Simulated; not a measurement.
Cs2Hg3S4 — ²⁰¹Hg nuclear quadrupole resonance

Cell: a refined structure from the COD, its atoms then relaxed with PBE in this cell.

Space group Ibam (No. 72); a = 6.2778, b = 11.6010, c = 14.4310 Å.

```csv
site,Wyckoff,site symmetry,x,y,z
Cs,8j,..m,0.7586,0.1203,0.0000
Hg5,4b,222,0.5000,0.0000,0.2500
Hg7,8g,.2.,0.0000,0.1589,0.2500
S,16k,1,0.2778,0.1325,0.1406
```

One atom of each set is listed; the run and its k-mesh use a cell of 18 atoms with edges of 9.78, 9.78, 9.78 Å.

All values are calculated (DFT, PBE, plane waves and PAW, scalar-relativistic, 420 eV cutoff, Γ-centred 5×5×5 k-points, Fermi–Dirac smearing 0.02 eV), not measured.

²⁰¹Hg: I = 3/2, Q = 387.0 mb (year-2017 value). Static lattice, zero field.

Sites with a gradient: Hg5 (2 atoms; 4 S at 2.61 Å); Hg7 (4 atoms; 2 S at 2.37 Å, angle 165°; also 2 S at 3.21 Å).

Task: The simulated spectrum has lines at 24.7, 265.4 MHz. Sort them into the sets that belong together, and say which site each set most likely comes from.

Result: For I = 3/2 there is one line, ν = (|C_Q|/2)(1 + η²/3)^½. Hg5: 24.7 MHz (|C_Q| = 49.3 MHz, η = 0.08). Hg7: 265.4 MHz (|C_Q| = 528 MHz, η = 0.17).

The sites follow from the calculation. At Hg7 V_zz points along the line of its two bonds (within 1°). Like point charges on the first shell alone (each adding as 1/d³) would give the same order.

Spin–orbit coupling is left out, which by the program's warning shifts gradients at and beside heavy atoms such as Hg by some per cent, and by up to a factor of two.

The run behind this (18 atoms in its input) took 5.2 min of wall time on one thread of Arm Neoverse V1. Launch command: `dft run input.yaml --threads 1 --pin off --max-ram 3072MiB --backend cpu --events-out ev --progress --plain --runs-dir out`. The host was shared with other jobs. The program was a development build.
